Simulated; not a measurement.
Runs of the program on AlRu. The structure is cubic, space group Pm-3m (No. 221). Conventional cell: a = 2.992 Å, b = 2.992 Å, c = 2.992 Å, α = 90.00°, β = 90.00°, γ = 90.00°. Ru (site symmetry m-3m) is surrounded by 8 Al at 2.59 Å. Al (site symmetry m-3m) has 8 Ru at 2.59 Å as nearest neighbours.

```tsv
task	level	cutoff (eV)	pressure (GPa)	V0 of scaled cells (Å³/atom)	B0 (GPa)
band structure	PBEsol	241	(a)	-	-
equation of state	PBEsol	-	-	(b)	220
equation of state	LDA	-	-	12.88	(c)
band structure	PBE	241	2.5	-	-
equation of state	r2SCAN	-	-	13.27	221
```

Alike in all rows: potentials or basis all-electron LAPW, scalar-relativistic; no spin polarisation; cell as given; k mesh 9 × 9 × 9; smearing fermi-dirac 0.05 eV; basis error allowed 0.001 eV/atom.

Fill in the values left out.

(a) -3.4; (b) 13.18; (c) 232.

Time and hardware: 5 timed runs behind this (inputs of 2 atoms) took 21 s to 2.2 min of wall time each (median 96 s), on one thread of Intel Xeon at 2.5 GHz (Skylake/Cascade Lake). The hosts were shared, so the times are rough. The program was a development build.
